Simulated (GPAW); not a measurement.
**TmAu in GPAW: convergence with plane-wave cutoff (eV)**

Crystal: TmAu.

```xyz
2
Lattice="3.5160 0.0000 0.0000 0.0000 3.5160 0.0000 0.0000 0.0000 3.5160" Properties=species:S:1:pos:R:3 pbc="T T T"
Au    0.0000    0.0000    0.0000
Tm    1.7580    1.7580    1.7580
```

- Program: GPAW 26.7.0
- Task: convergence study
- Functional: PBE
- Potentials or basis: GPAW PAW data sets (gpaw-data 1.2.1)
- Cutoff: 300 eV
- Basis: pw
- k mesh: 6 × 6 × 6
- Occupations: fermi-dirac, width 0.05 eV
- Spin: collinear spin, ferromagnetic start
- Starting moments: [0.0, 2.0] μB

These are the settings of the first run; the series varies plane-wave cutoff (eV), with any setting tied to it.

Hardware: 1 thread of Arm Neoverse V1, with other jobs on the host.

**Question.** The values tried are 300, 350, 400, 500, 600, 700, 800, 1000, 1200, loosest first. From which on does the largest site moment stay within 0.02 μB of the tightest run that finished?

**Answer.** From 350 on.

| plane-wave cutoff (eV) | energy less the tightest run, at zero smearing (meV/atom) | pressure (GPa) | largest site moment (μB) | SCF cycles | CPU time (s) | peak memory (GiB) |
| --- | --- | --- | --- | --- | --- | --- |
| 300 | 221.17 | 5.15 | 1.27 | 19 | 34 | 0.16 |
| 350 | 170.15 | 5.39 | 1.26 | 18 | 35 | 0.16 |
| 400 | 112.51 | 4.91 | 1.25 | 18 | 54 | 0.17 |
| 500 | 34.79 | 6.67 | 1.25 | 23 | 65 | 0.19 |
| 600 | 27.27 | 7.13 | 1.25 | 21 | 65 | 0.2 |
| 700 | 15.11 | 6.82 | 1.25 | 23 | 120 | 0.23 |
| 800 | 5.61 | 7.12 | 1.25 | 23 | 130 | 0.24 |
| 1000 | 1.55 | 7.22 | 1.25 | 20 | 160 | 0.28 |
| 1200 | 0.00 | 7.30 | 1.25 | 20 | 210 | 0.33 |

Against the tightest run, the pressure stays within 0.1 GPa from 1000 on. Not settled before the last step: the energy (to 1 meV/atom). The tightest run that finished is the yardstick and may itself not be fully converged.

Caveat, for the tightest run too: with these Cu and Au data sets, volumes or pressures lay over 1.5 % or 2 GPa off other programs in two to four cells of ten; one-centre terms of the f shell are cut off; the magnetic or orbital state may not be the lowest. The run has no spin-orbit coupling, so splittings on Au, Tm are missing.
